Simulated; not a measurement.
**ScIn: enthalpy against pressure**

ScIn, P4/mmm, a = 3.222 Å, c = 4.357 Å. The structure is a Materials Project entry; whether it is the stable form wasn't checked. The program: PBE, PAW, 420 eV, Γ-centred 14×14×10 mesh on 2 atoms, Gaussian smearing 0.10 eV; collinear spin, largest moment 0.3 μB. Cell and atoms are relaxed at each pressure, and no other structure is tried, so the rows at high pressure may lie past a change of phase. y is the enthalpy over the state at zero pressure; there V0 = 22.608 Å³/atom. The pressures are the targets, met within 0.03 GPa.

```tsv
P (GPa)	y (eV/atom)
-1.0	-0.1422
0.0	0.0000
1.0	0.1400
4.0	?
12.0	1.5739
25.0	3.0988
50.0	5.7259
```

Question: Fit y = c1 P + c2 P² + c3 P³ to the other rows, say what c1 and c2 mean, and predict the missing value.

Answer: Least squares on the rows shown. y = 0.13938 P − 0.00073791 P² + 4.8131×10⁻⁶ P³. Since dH/dP = V, c1 is V0: 0.13938 eV/GPa × 160.2 = 22.329 Å³ against 22.608; c2 = −V0/(2B0) gives B0 = 94 GPa, where a Birch–Murnaghan fit to the volumes of the same runs (not shown) gives 66 GPa: a cubic over this range folds the higher terms into c2. At P = 4.0 the fit asked for gives 0.5460 eV/atom. The run gave 0.5489 eV/atom, so the fit is 0.0029 eV/atom too low, 0.049 % of the span of the series, against an rms of 0.0012 eV/atom on the fitted rows. With a term in P⁴ added, a fit to the same known rows predicts 0.5494 eV/atom, so most of the miss is curvature that the known rows already hold.

Time and hardware: 7 of the runs behind this (inputs of 2 atoms) needed 74 s to 2.3 min of wall time each (median 87 s), on one thread of Arm Neoverse V1 (where recorded). Of these: PBE cell relaxation, 2.3 min. Launch command of the longest: `dft run input.yaml --threads 1 --pin off --max-ram 3072MiB --backend cpu --events-out ev --progress --plain --runs-dir out`. Some hosts were shared, and the program was a development build.
